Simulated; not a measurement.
input.yaml

```yaml
crystal:
  lattice:
    - [3.4135078666, 0.0, 0.0]
    - [-1.1842470677, 5.5835077105, 0.0]
    - [0.0, 0.0, 24.7371403419]
  atoms:
    - { symbol: Sn, position: [0.705478252, 0.4452049652, 0.303187834] }
    - { symbol: Sn, position: [0.4109565041, 0.8904099303, 0.3594198814] }
    - { symbol: Sn, position: [0.1164347561, 0.3356148955, 0.4156519289] }
    - { symbol: Sn, position: [0.8219130081, 0.7808198606, 0.4718839763] }
    - { symbol: Sn, position: [0.5273912601, 0.2260248258, 0.5281160237] }
    - { symbol: Sn, position: [0.2328695122, 0.6712297909, 0.5843480711] }
    - { symbol: Sn, position: [0.9383477642, 0.1164347561, 0.6405801186] }
    - { symbol: Sn, position: [0.6438260162, 0.5616397212, 0.696812166] }
basis:
  ecutwfc: 420
kpoints:
  mp_grid: { grid: [10, 6, 1] }
hamiltonian:
  xc: pbesol
scf:
  occupations: { method: gaussian, width: 0.1 }
  max_iter: 5
output:
  forces: true
  stress: true
  eigenvalues: true
efield:
  axis: 3
  dipole_correction: true
  ramp_width: 0.04
```

Launched with
```bash
dft run input.yaml --threads 2 --pin off --max-ram 5120MiB --backend cpu --events-out ev --progress --plain --runs-dir out
```

Computed with an electronic-structure code, DFT PBEsol, scalar-relativistic, plane waves, PAW.

From the run's log, abridged:

```
Pseudopotentials: kind: paw
Pseudopotential: Sn, paw, valence charge 14, recommended cutoff 420 eV (normal)
Functional definition: PBEsol
Crystal: 8 atoms, lattice volume = 471.474 Å³
Basis set: ecut = 420 eV, 9229 PW (Γ), exchange–correlation on 48×80×360 points (8 copies of the dense FFT grid, shifted against one another)
Bands: 68, of which v1, the nominal top of the filled ones, is band 56 counted from 1 (55 counted from 0)
Symmetry: 1 space group operations
k-points: 32 of 60 (time reversal used)
Initial density: superposition of atomic densities (neutral atoms: chi_scale 0, normalization atom), corrected by the library's trained network
Initial wavefunctions: pseudopotential atomic-orbital guess
Functional: x = pbesol(κ = 0.804, μ = 0.12345679), c = pbesol(β = 0.046)
SCF iter   1: F=—  HF=-47596.720789 eV  |F-HF|=—  |Δ(HF+E_count)|=         —  Δρ=1.64e-3  dr2=9.80e-3  ethr=1.77e-3  p= 0.000 e·Å  D=-1.02e-12 V/Å  ΔV_dip=0.00 eV  dr2_dipole=7.54e-8  V_vac-E_F(+/−)=4.04/4.04 eV  ⟨swp⟩=7.8  Hψ=8843  notcnv=0
efield: sawtooth ramp at fractional position 0.9800 (placed from the atoms, in the widest stretch of the axis that holds none; the zero of the levels goes with the place), width 0.0400; the density the first Hamiltonian is built on has a dipole p =  0.000 e·Å; the dipole correction subtracts the counter field D = -1.02e-12 V/Å, which shifts the + side's vacuum level by +0.00 eV against the − side's; the planar-averaged density in the ramp window peaks in size at 1.2e-5 e/Å³
SCF iter   2: F=—  HF=-47596.711129 eV  |F-HF|=—  |Δ(HF+E_count)|=   9.66e-3  Δρ=4.36e-4  dr2=2.92e-3  ethr=8.75e-6  p=0.000 e·Å  D=4.05e-6 V/Å  ΔV_dip= 0.00 eV  dr2_dipole=1.89e-8  V_vac-E_F(+/−)=4.03/4.03 eV  ⟨swp⟩=2.9  Hψ=4433  notcnv=0  defer=49
SCF iter   3: F=—  HF=-47596.710812 eV  |F-HF|=—  |Δ(HF+E_count)|=   3.17e-4  Δρ=2.18e-4  dr2=3.27e-4  ethr=2.60e-6  p= 0.000 e·Å  D=-4.92e-8 V/Å  ΔV_dip=0.00 eV  dr2_dipole=2.62e-8  V_vac-E_F(+/−)=4.01/4.01 eV  ⟨swp⟩=9.3  Hψ=10594  notcnv=0
SCF iter   4: F=—  HF=-47596.710724 eV  |F-HF|=—  |Δ(HF+E_count)|=   8.82e-5  Δρ=7.20e-5  dr2=4.15e-5  ethr=2.92e-7  p=0.000 e·Å  D=5.36e-7 V/Å  ΔV_dip= 0.00 eV  dr2_dipole=1.19e-10  V_vac-E_F(+/−)=4.00/4.00 eV  ⟨swp⟩=5.6  Hψ=8984  notcnv=0
SCF iter   5: F=—  HF=-47596.710715 eV  |F-HF|=—  |Δ(HF+E_count)|=   8.61e-6  Δρ=2.89e-5  dr2=5.59e-6  ethr=3.71e-8  p=0.000 e·Å  D=2.76e-7 V/Å  ΔV_dip= 0.00 eV  dr2_dipole=7.11e-14  V_vac-E_F(+/−)=4.00/4.00 eV  ⟨swp⟩=4.3  Hψ=7347  notcnv=0
Error: did not converge after 5 iterations: dr2 = 5.59e-6 (threshold 1.00e-7), under the density mixer `msr1`, which `scf.mixing.algorithm: auto` chose by the deck's other keys (type `scf.mixing.algorithm: msr1` to keep it); raise `scf.max_iter`, which need not help a stalled SCF, or adjust the mixing (`scf.mixing`) or, under a smearing, its width (`scf.occupations.width`, in either direction: another width is another result); this run sums exchange and correlation on more points than the dense box has (`basis.xc_grid`), where a deck that converges on the dense box may not converge: try another level (where the key is left out runs that use forces, runs that use the stress, dielectric runs b ...
```

No converged result was reached.

The run took 37 s on 2 threads of Arm Neoverse V2, with other jobs on the host, peak memory 1 GiB.